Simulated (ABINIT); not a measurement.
Fe:

```xyz
1
Lattice="-1.4430 1.4430 1.4430 1.4430 -1.4430 1.4430 1.4430 1.4430 -1.4430" Properties=species:S:1:pos:R:3 pbc="T T T"
Fe    0.0000    0.0000    0.0000
```

Program: ABINIT 10.8.3 (patched build). Alike in all runs: potentials or basis JTH PAW PBE v2.0; spin collinear, ferromagnetic start; cell as given; cutoff (eV) 707; smearing fermi-dirac 0.05 eV.

Q: Order these runs on this cell by their pressure, lowest first.
A. level BLYP; k mesh 13 × 13 × 13; mesh quality not flagged
B. level PBE; k mesh 8 × 8 × 8; mesh quality coarse
C. level PW91; k mesh 13 × 13 × 13; mesh quality not flagged
D. level PBEsol; k mesh 13 × 13 × 13; mesh quality not flagged
E. level revPBE; k mesh 13 × 13 × 13; mesh quality not flagged

A: D (-18.2 GPa), C (-10.9 GPa), B (-8.1 GPa), E (-6.0 GPa), A (-2.8 GPa).

Caveats: some runs use coarse meshes; the PAW data sets were made with another functional, which shifts forces and pressure a little (some runs); so large a pressure means that the cell lies far from this level's equilibrium, or that cutoff or potentials fall short (some runs); the potentials were made for another functional, which shifts forces and pressure (some runs).

Wall times: PBE single point, 17 s; revPBE band structure, 61 s; PBEsol band structure, 61 s; PW91 band structure, 63 s; BLYP band structure, 74 s. They ran on one thread of Arm Neoverse V1. Launch command: `abinit run.abi > log 2>&1`. The times give a sense of scale, and aren't a controlled comparison. The hosts were shared, so the times are rough.
